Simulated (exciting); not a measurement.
The system is AgI.

```xyz
2
Lattice="3.8550 0.0000 0.0000 0.0000 3.8550 0.0000 0.0000 0.0000 3.8550" Properties=species:S:1:pos:R:3 pbc="T T T"
I     1.9275    1.9275    1.9275
Ag    0.0000    0.0000    0.0000
```

Measurements of this composition are mostly on another form, of space group No. 229.

Base run:

| Property | Result |
| --- | --- |
| Program | exciting sodium |
| Functional | PBE |
| Potentials or basis | all-electron LAPW+lo, shipped species files, valence relativity iora* |
| rgkmax | 9 |
| k mesh | 7 × 7 × 7 |
| Occupations | gaussian, width 0.05 eV |
| Spin | no spin polarisation |

Its results: band gap on the k mesh none (metal or under the smearing width).

The run is repeated on the same cell with these changes: functional from PBE to RPBE. What comes out?

Band gap on the k mesh 0.15 eV, indirect (least direct gap 1.04 eV).

Caveats: spin-orbit coupling is left out, which moves the levels of the heavy elements (some runs); an odd mesh through Γ misses points on the zone boundary, where band edges often lie (some runs).

Wall-clock times with 2 atoms in the input: PBE single point, 74 s; RPBE single point, 77 s. They ran on one thread of Arm Neoverse V2. Launch command: `OMP_NUM_THREADS=1 exciting_smp`. The times give a sense of scale, and aren't a controlled comparison. The hosts were shared with other jobs.
